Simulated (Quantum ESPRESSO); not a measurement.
MgSe:

```
CELL_PARAMETERS angstrom
0.00000 2.96893 2.96893
2.96893 0.00000 2.96893
2.96893 2.96893 0.00000
ATOMIC_POSITIONS crystal
Se 0.75000 0.75000 0.75000
Mg 0.00000 0.00000 0.00000
```

The cell comes from a database or a generator and needn't be the stable form of this composition.

| Item | Value |
| --- | --- |
| Program | Quantum ESPRESSO 7.5 |
| Task | Berry-phase polarisation |
| Functional | PBE |
| Potentials or basis | SSSP 1.3 efficiency PBE |
| Cutoff | 748 eV |
| Density cutoff | 5987 eV |
| k mesh | 5 × 5 × 5 |
| Occupations | fermi-dirac, width 0.05 eV |
| Spin | no spin polarisation |
| Mixing beta | 0.5 |
| Most SCF iterations | 120 |
| SCF threshold | 4e-10 Ry |
| k points per string | 10 × 10 × 10 |

The first run showed a gap, so the response started from a second, tighter run with fixed occupations.

Task: What formal polarisation does the Berry-phase calculation give along the three lattice vectors?

Result: 0.642, 0.642, 0.642 C/m², each defined up to a quantum of 2.571, 2.571, 2.571 C/m², that is 0.250, 0.250, 0.250 of the quanta. A formal value alone isn't measurable: only its change along an insulating path is.

Berry phases in units of 2π:
```
direction  ionic  electronic  their sum is defined modulo
       a1  0.500       0.000                            2
       a2  0.500       0.000                            2
       a3  0.500       0.000                            2
```

Run time: the Quantum ESPRESSO run behind this (2 atoms in its input) took 90 s (wall time) on one thread of Arm Neoverse V1. The host was shared, so the time is rough.
